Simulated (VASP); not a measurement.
Runs of VASP 6.6.1 on MgO2. Symmetry: Pa-3, No. 205, cubic system. The conventional cell has a = 4.829 Å, b = 4.829 Å, c = 4.829 Å, α = 90.00°, β = 90.00°, γ = 90.00°. Mg (site symmetry -3) is surrounded by 6 O at 2.07 Å. Around O (site symmetry 3) lie 1 O at 1.50 Å. The cell is a database's computed one.

| task | potentials or basis | cell | cutoff (eV) | smearing | gap on the mesh (eV) | pressure (GPa) | relaxed volume (Å³/atom) | largest force (eV/Å) |
| --- | --- | --- | --- | --- | --- | --- | --- | --- |
| band structure | VASP PAW PBE potentials, release 54 (Mg, O) | as given | 520 | fermi-dirac 0.05 eV | 3.95 | 5.3 | - | 0.09 |
| relaxation of cell and atoms | VASP PAW PBE potentials, release 64 (Mg, O_s) | relaxed | 480 | fermi-dirac 0.05 eV | 3.64 | 0.0 | 9.74 | - |
| band structure | VASP PAW PBE potentials, release 54 (Mg, O) | as given | 500 | fermi-dirac 0.05 eV | 3.95 | (a) | - | 0.09 |
| band structure | VASP PAW PBE potentials, release 64 (Mg, O_h) | as given | 900 | fermi-dirac 0.05 eV | 3.98 | (c) | - | 0.05 |
| relaxation of cell and atoms | VASP PAW PBE potentials, release 64 (Mg, O_h) | relaxed | 980 | fermi-dirac 0.05 eV | 3.88 | 0.1 | 9.72 | - |
| single point | VASP PAW PBE potentials, release 64 (Mg, O) | as given | 520 | gaussian 0.015 eV | 3.95 | 5.3 | - | 0.09 |
| relaxation of cell and atoms | VASP PAW PBE potentials, release 54 (Mg, O) | relaxed | 600 | fermi-dirac 0.05 eV | 3.81 | 0.0 | 9.72 | - |
| band structure | VASP PAW PBE potentials, release 64 (Mg, O_s) | as given | 400 | fermi-dirac 0.05 eV | (b) | 6.3 | - | 0.52 |

Alike in all rows: level PBE; no spin polarisation; k mesh 6 × 6 × 6.

Fill in the values left out.

(a) 5.2; (b) 3.90; (c) 4.3.

Caveats: the cutoff is under 1.25 times the usual one of these potentials, so pressure, stress and relaxed cells hold a basis-set (Pulay) error (some runs).

A k mesh can miss the band edges.

Wall times with 12 atoms in the input: PBE single point, 1.8 min; PBE band structure (4 runs), 2.2 to 8.3 min each; PBE cell relaxation (3 runs), 4.5 to 15 min each. They ran on one MPI rank of Intel Xeon Platinum 8488C (Sapphire Rapids). Launch command: `mpirun -np 1 vasp_std > vasp.out`. The times give a sense of scale, and aren't a controlled comparison. The hosts were shared, so the times are rough.
